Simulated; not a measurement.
# GaIr: properties at the relaxed cell

One table from this session's results is given with a row withheld; the runs are named, their logs left out.

Program: an electronic-structure code. Level of theory: DFT PBE, scalar-relativistic, plane waves, PAW. These are calculated values, not measurements.

2 further runs of the same task are left out: 2 set aside as unsound or not needed.

### The structure to begin with

It takes space group Pm-3m (No. 221, cubic). The conventional cell has a = 3.056 Å, b = 3.056 Å, c = 3.056 Å, α = 90.00°, β = 90.00°, γ = 90.00°. Around Ga (site symmetry m-3m) lie 8 Ir at 2.65 Å. Around Ir (site symmetry m-3m) lie 8 Ga at 2.65 Å.

Coordinates:

```cif
data_structure
_symmetry_space_group_name_H-M 'P 1'
_symmetry_Int_Tables_number 1
_cell_length_a 3.0564
_cell_length_b 3.0564
_cell_length_c 3.0564
_cell_angle_alpha 90.000
_cell_angle_beta 90.000
_cell_angle_gamma 90.000
_cell_volume 28.55
loop_
_atom_site_label
_atom_site_type_symbol
_atom_site_fract_x
_atom_site_fract_y
_atom_site_fract_z
_atom_site_occupancy
Ga1 Ga 0.00000 0.00000 0.00000 1
Ir1 Ir 0.50000 0.50000 0.50000 1
```

This cell was relaxed beforehand with the same method: volume 14.28 Å³/atom, gap on the mesh none (metal).

Set-up of the first run:

File input.yaml:

```yaml
crystal:
  lattice:
    - [3.0564115078, 0.0, 0.0]
    - [0.0, 3.0564115078, 0.0]
    - [0.0, 0.0, 3.0564115078]
  atoms:
    - { symbol: Ga, position: [0.0, 0.0, 0.0] }
    - { symbol: Ir, position: [0.5, 0.5, 0.5] }
basis:
  ecutwfc: 420
kpoints:
  mp_grid: { grid: [14, 14, 14] }
  band_path:
    path:
      - [[0.0, 0.0, 0.0], [0.0, 0.5, 0.0], [0.5, 0.5, 0.0], [0.0, 0.0, 0.0], [0.5, 0.5, 0.5], [0.0, 0.5, 0.0]]
      - [[0.5, 0.5, 0.5], [0.5, 0.5, 0.0]]
    npoints: 14
hamiltonian:
  xc: pbe
scf:
  occupations: { method: gaussian, width: 0.1 }
output:
  forces: true
  stress: true
  eigenvalues: true
  populations: true
  dos: { projected: true, de: 0.02, nscf_kmesh: { grid: [21, 21, 21] } }
  bader: true
```

Steps of the session up to this table: Static run: bands, density of states and charges; The cell as listed, for comparison; Volume × 0.97; Point at V/V0 = 1.03; Volume × 0.94; Volume × 1.06; Volume × 0.91; Point at V/V0 = 1.10; The cell scaled to 0.88 of its volume.

One table of the session follows, with a row left open; its other results are not shown here.

It belongs to the step «Fit of the equation of state». 

```
volume (Å³/atom)  energy above the lowest point (meV/atom)  pressure (GPa)
          12.563                                     180.0           38.20
          12.991                                      94.7           25.97
          13.419                                      39.4           15.72
          13.848                                       9.2            7.16
          14.276                                       0.0            0.00
          14.704                                       8.3           -5.96
          15.133                                         ?               ?
          15.704                                      79.9          -16.24
```

Estimate the missing values for volume (Å³/atom) = 15.133.

Worked estimate for «energy above the lowest point (meV/atom)». A straight line through the neighbours (14.704, 8.3) and (15.704, 79.9) gives 8.3 + (79.9 − 8.3) × (15.133 − 14.704) / (15.704 − 14.704) = 39.0; a parabola fitted to 3 rows on both sides gives 30.1.

**Answer.** energy above the lowest point (meV/atom): 31.1; pressure (GPa): -10.91. In «energy above the lowest point (meV/atom)» the line misses by +7.9 and the parabola by -1.0.

Wall-clock times with 2 atoms in the input, where recorded: PBE cell relaxation, 1.9 s on 4 threads of AMD EPYC 9R45 (Zen 5); PBE single point (8 runs), 4.1 to 32 s each on one thread (processor not recorded). Each time covers all that its run computed. Some hosts were shared, and the program was a development build.
